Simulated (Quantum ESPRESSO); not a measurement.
CaIrO3 under changes of volume

One of the cells (11.338 Å³/atom); the others are scaled copies at fixed shape and fractional positions:

```
Ir Ca O
1.0
     1.57330   -4.93450    0.00000
     1.57330    4.93450    0.00000
     0.00000    0.00000    7.30190
Ir Ca O
2 2 6
Cartesian
  0.0000 0.0000 0.0000
  0.0000 0.0000 3.6509
  1.5733 -2.4692 1.8255
  1.5733 2.4692 5.4764
  1.5733 -1.2593 4.0197
  1.5733 1.2593 0.3687
  1.5733 1.2593 3.2822
  1.5733 -1.2593 6.9332
  1.5733 4.1884 1.8255
  1.5733 -4.1884 5.4764
```

| Property | Result |
| --- | --- |
| Program | Quantum ESPRESSO 7.5 |
| Functional | LDA |
| Potentials or basis | GBRV 1.5 LDA |
| Cutoff | 612 eV |
| Density cutoff | 4898 eV |
| k mesh | 6 × 6 × 3 |
| Occupations | fermi-dirac, width 0.05 eV |
| Spin | no spin polarisation |

```tsv
volume (Å³/atom)	energy over the lowest point (meV/atom)	pressure (GPa)
10.657	3.04	4.6
10.884	0.00	-0.6
11.111	3.88	-5.2
11.338	13.93	-9.3
11.564	29.42	-12.9
11.791	?	?
12.018	74.45	-19.0
```

What does the run at 11.791 Å³/atom give?

Energy over the lowest point 49.78 meV/atom; pressure -16.1 GPa.

Worked out: A Birch-Murnaghan fit of order 3 (a polynomial in V^(-2/3)) to the other rows has its minimum at 10.87 Å³/atom with B0 = V·E''(V) = 237 GPa and B' = 4.7 at fixed shape and positions, which overstates the stiffness. It gives 49.78 meV/atom at 11.791 Å³/atom, against the run's 49.78, and -dE/dV = -16.0 GPa, against -16.1.

Energies are extrapolated to zero smearing.

Time and hardware: 7 timed runs behind this (LDA single point; inputs of 10 atoms) needed 1.8 to 2 min of wall time each (median 1.9 min), on 2 MPI ranks of Arm Neoverse V1. Launch command: `OMP_NUM_THREADS=1 mpirun -n 2 pw.x -nk 2 -in pw.in > pw.out`. The hosts were shared with other jobs.
